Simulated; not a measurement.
Relax this structure to zero stress and force, keeping its symmetry:

```cif
data_structure
_symmetry_space_group_name_H-M 'P 1'
_symmetry_Int_Tables_number 1
_cell_length_a 4.7781
_cell_length_b 4.7781
_cell_length_c 4.7781
_cell_angle_alpha 60.000
_cell_angle_beta 60.000
_cell_angle_gamma 60.000
_cell_volume 77.13
loop_
_atom_site_label
_atom_site_type_symbol
_atom_site_fract_x
_atom_site_fract_y
_atom_site_fract_z
_atom_site_occupancy
Zr1 Zr 0.00000 0.00000 0.00000 1
Al1 Al 0.75000 0.75000 0.75000 1
Co1 Co 0.37669 0.37669 0.37669 1
Co2 Co 0.86994 0.37669 0.37669 1
Co3 Co 0.37669 0.37669 0.86994 1
Co4 Co 0.37669 0.86994 0.37669 1
```

Computed with DFT PBE, scalar-relativistic, plane waves, PAW.

Cutoff 420 eV; k points 10×10×10 on the computed 6-atom cell (Γ-centred); Gaussian smearing, width 0.10 eV; collinear spin from starting moments -0.2 0 0.99 0.99 0.99 0.99 μB.

Question: What does it relax to?

Answer: The volume rises by 0.07 Å³/atom to 12.93 Å³/atom, and the energy falls by 1.0 meV/atom. The cell ends with a moment of 3.32 μB (only this magnetic start was tried). Final structure:
```cif
data_structure
_symmetry_space_group_name_H-M 'P 1'
_symmetry_Int_Tables_number 1
_cell_length_a 4.7869
_cell_length_b 4.7869
_cell_length_c 4.7869
_cell_angle_alpha 60.000
_cell_angle_beta 60.000
_cell_angle_gamma 60.000
_cell_volume 77.56
loop_
_atom_site_label
_atom_site_type_symbol
_atom_site_fract_x
_atom_site_fract_y
_atom_site_fract_z
_atom_site_occupancy
Zr1 Zr 0.00000 0.00000 0.00000 1
Al1 Al 0.75000 0.75000 0.75000 1
Co1 Co 0.37585 0.37585 0.37585 1
Co2 Co 0.87246 0.37585 0.37585 1
Co3 Co 0.37585 0.37585 0.87246 1
Co4 Co 0.37585 0.87246 0.37585 1
```

Course of the relaxation (steps run on the plane waves of an earlier cell, and the basis is chosen afresh near the end, so energy and pressure can step there; trial steps that raised the energy were taken back; energies are free energies):

```tsv
step	E − E_final (meV/atom)	largest force component (eV/Å)	P (GPa)	V (Å³/atom)
1	1.0	0.151	0.89	12.86
2	0.4	0.102	0.30	12.90
3	0.0	0.006	0.11	12.92
4	0.1	0.000	-0.02	12.93
5	0.0	0.000	-0.01	12.93
```

Time and hardware: the PBE cell relaxation behind this (6 atoms in its input) needed 5.1 min on one thread (processor not recorded). The program was a development build.
